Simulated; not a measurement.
Runs of the program on Te2Pd (Merenskyite). It takes space group P-3m1 (No. 164, trigonal). Conventional cell: a = 4.037 Å, b = 4.037 Å, c = 5.126 Å, α = 90.00°, β = 90.00°, γ = 120.00°. Te (site symmetry 3m) has 3 Pd at 2.66 Å as nearest neighbours. Pd (site symmetry -3m) has 6 Te at 2.66 Å as nearest neighbours.

```csv
task,level,cell,k mesh,smearing,atoms under strain,gap on the mesh (eV),pressure (GPa),largest force (eV/Å)
relaxation of cell and atoms,PBEsol+D4,relaxed,8 × 8 × 5,fermi-dirac 0.05 eV,-,-,0.0,-
single point,PBE,as given,8 × 8 × 5,gaussian 0.023 eV,-,none,6.9,0.94
single point,PBE,as given,8 × 8 × 5,gaussian 0.014 eV,-,none,6.9,0.94
single point,PBE,as given,8 × 8 × 5,gaussian 0.021 eV,-,none,6.9,0.94
elastic constants,PBEsol,as given,6 × 6 × 4,fermi-dirac 0.05 eV,clamped,none,2.4,(a)
single point,PBE,as given,8 × 8 × 5,gaussian 0.019 eV,-,none,6.9,0.94
single point,PBE,as given,8 × 8 × 5,gaussian 0.05 eV,-,none,6.9,0.94
single point,PBE,as given,8 × 8 × 5,gaussian 0.018 eV,-,none,6.9,0.94
```

Alike in all rows: potentials or basis built-in PAW; no spin polarisation; cutoff (eV) 420.

**Question.** Fill in the values left out.

**Answer.** (a) 0.72.

Caveats: the cell's inner coordinates are idealised or old, which leaves forces on the atoms (some runs); the PAW data sets come from PBE, with cores solved anew for the run's functional, which leaves a small shift of forces and pressure (some runs); the plane-wave basis is chosen anew once the cell has moved, so the energies of steps on either side of that aren't comparable (some runs); elastic constants of metals need much finer meshes, so these are rough (some runs).

A k mesh can miss the band edges, and the runs leave out spin-orbit coupling on Pd, Te.

A gap of «none» marks a metal or a gap under the smearing width.

Wall time of the runs with 3 atoms in the input: PBE single point (6 runs), 4.1 to 6.1 s each; PBEsol+D4 cell relaxation, 34 s; PBEsol elastic-constant run, 43 s. They ran on 2 threads of Intel Xeon at 2.5 GHz (Skylake/Cascade Lake). Launch command: `dft run input.yaml --threads 2 --pin off --max-ram 5632MiB --backend cpu --events-out ev --progress --plain --runs-dir out`. The times give a sense of scale, and aren't a controlled comparison. The hosts were shared, and the program was a development build.
